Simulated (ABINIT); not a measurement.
The system is HfS2.

```xyz
3
Lattice="3.6397 0.0000 0.0000 -1.8198 3.1520 0.0000 0.0000 0.0000 6.0556" Properties=species:S:1:pos:R:3 pbc="T T T"
Hf    0.0000    0.0000    0.0000
S     0.0000    2.1014    1.4294
S     1.8198    1.0507    4.6262
```

The cell is a database's computed one.

Program: ABINIT 10.8.3 (patched build). Alike in all runs: task single point; no spin polarisation; cell as given.

Task: Order these runs on this cell by their band gap on the k mesh, lowest first.
A. level PBE; potentials or basis SPMS NC PBE v1.0; k mesh 6 × 6 × 4; cutoff (eV) 490; smearing fixed
B. level PBE0; potentials or basis SPMS NC PBE v1.0; k mesh 6 × 6 × 4; cutoff (eV) 490; smearing fixed; most SCF steps 60
C. level LDA; potentials or basis JTH PAW PBE v2.0; k mesh 8 × 8 × 5; cutoff (eV) 653; smearing fermi-dirac 0.05 eV; fine-grid cutoff 1251.72 eV

Result: C (1.06 eV), A (1.24 eV), B (2.80 eV).

Caveats: spin-orbit coupling is left out, which moves the levels of the heavy elements; an odd mesh through Γ misses points on the zone boundary, where band edges often lie (some runs).

Wall times with 3 atoms in the input: PBE single point, 3.2 s on 8 MPI ranks of Intel Xeon 6975P-C (Granite Rapids); LDA single point, 55 s on one thread of Arm Neoverse V2; PBE0 single point, 30 min on 8 MPI ranks of Intel Xeon 6975P-C (Granite Rapids). Each time covers all that its run computed. The hosts were shared, so the times are rough.
